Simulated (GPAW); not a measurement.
Runs of GPAW 26.7.0 on ZrB2. Symmetry: P6/mmm, No. 191, hexagonal system. The conventional cell has a = 3.170 Å, b = 3.170 Å, c = 3.533 Å, α = 90.00°, β = 90.00°, γ = 120.00°. Around Zr (site symmetry 6/mmm) lie 12 B at 2.54 Å. B (site symmetry -6m2) has 3 B at 1.83 Å as nearest neighbours. 

| task | level | potentials or basis | U | cell | k mesh | smearing | U projector left unscaled | optimizer | fmax | max steps | band path | gap on the mesh (eV) | pressure (GPa) | relaxed volume (Å³/atom) |
| --- | --- | --- | --- | --- | --- | --- | --- | --- | --- | --- | --- | --- | --- | --- |
| single point | PBE | GPAW PAW data sets (gpaw-data 1.2.1), pw | - | as given | 10 × 10 × 8 | gaussian 0.014 eV | - | - | - | - | - | none | -0.1 | - |
| single point | PBE | GPAW PAW data sets (gpaw-data 1.2.1), pw | - | as given | 10 × 10 × 8 | gaussian 0.016 eV | - | - | - | - | - | none | -0.1 | - |
| electron localisation function | r2SCAN+U | GPAW PAW data sets (gpaw-data 1.2.1), pw | Zr d U = 7 eV | as given | 9 × 9 × 7 | fermi-dirac 0.05 eV | no | - | - | - | - | none | (a) | - |
| relaxation of cell and atoms | revPBE | the program's PAW data sets (release 1.2.1) made for this functional, pw | - | relaxed | 7 × 7 × 5 | fermi-dirac 0.05 eV | - | BFGS | 0.01 eV/Å | 100 | - | none | 0.0 | 10.37 |
| single point | PBE | GPAW PAW data sets (gpaw-data 1.2.1), pw | - | as given | 10 × 10 × 8 | gaussian 0.03 eV | - | - | - | - | - | none | -0.1 | - |
| relaxation of cell and atoms | r2SCAN+D3(BJ) | GPAW PAW data sets (gpaw-data 1.2.1), pw | - | relaxed | 7 × 7 × 5 | fermi-dirac 0.05 eV | - | BFGS | 0.02 eV/Å | 40 | - | none | 0.0 | 10.15 |
| single point | PBE | GPAW PAW data sets (gpaw-data 1.2.1), pw | - | as given | 10 × 10 × 8 | gaussian 0.015 eV | - | - | - | - | - | none | -0.1 | - |
| band structure | revPBE | the program's PAW data sets (release 1.2.1) made for this functional, pw | - | as given | 10 × 10 × 8 | fermi-dirac 0.05 eV | - | - | - | - | GMKGALHA,LM,KH | - | 2.8 | - |
| band structure | PBE | GPAW PAW data sets (gpaw-data 1.2.1), pw | - | as given | 10 × 10 × 8 | fermi-dirac 0.05 eV | - | - | - | - | GMKGALHA,LM,KH | - | -0.1 | - |
| single point | PBE | GPAW PAW data sets (gpaw-data 1.2.1), pw | - | as given | 10 × 10 × 8 | gaussian 0.029 eV | - | - | - | - | - | none | -0.1 | - |
| single point | PBE | GPAW PAW data sets (gpaw-data 1.2.1), pw | - | as given | 10 × 10 × 8 | gaussian 0.012 eV | - | - | - | - | - | none | -0.1 | - |

Alike in all rows: no spin polarisation; cutoff (eV) 800.

Q: Estimate the missing entries.

A: (a) 17.1.

Caveats: the PAW data sets were made with another functional, which shifts forces and pressure a little (some runs); the real-space grid changes only in steps as the cell moves (some runs); U without spin polarisation on a metal has little footing (some runs); the U is typed as a test and isn't derived for this compound (some runs); pairwise dispersion overbinds metals, which lowers pressure and volume (some runs).

A k mesh can miss the band edges, and the runs leave out spin-orbit coupling on Zr.

A gap of «none» marks a metal or a gap under the smearing width.

Not every run made on this cell is shown here.

Run times: 11 timed runs behind this (inputs of 3 atoms) needed 24 s to 2.5 min of wall time each (median 42 s), on one thread of various AMD EPYC and Arm Neoverse processors. Among them: revPBE cell relaxation, 24 s; PBE single point (6 runs), 40 to 42 s each; PBE band structure, 91 s; revPBE band structure, 92 s; r2SCAN+D3(BJ) cell relaxation, 2.5 min. The times give a sense of scale, and aren't a controlled comparison. The hosts were shared, so the times are rough.
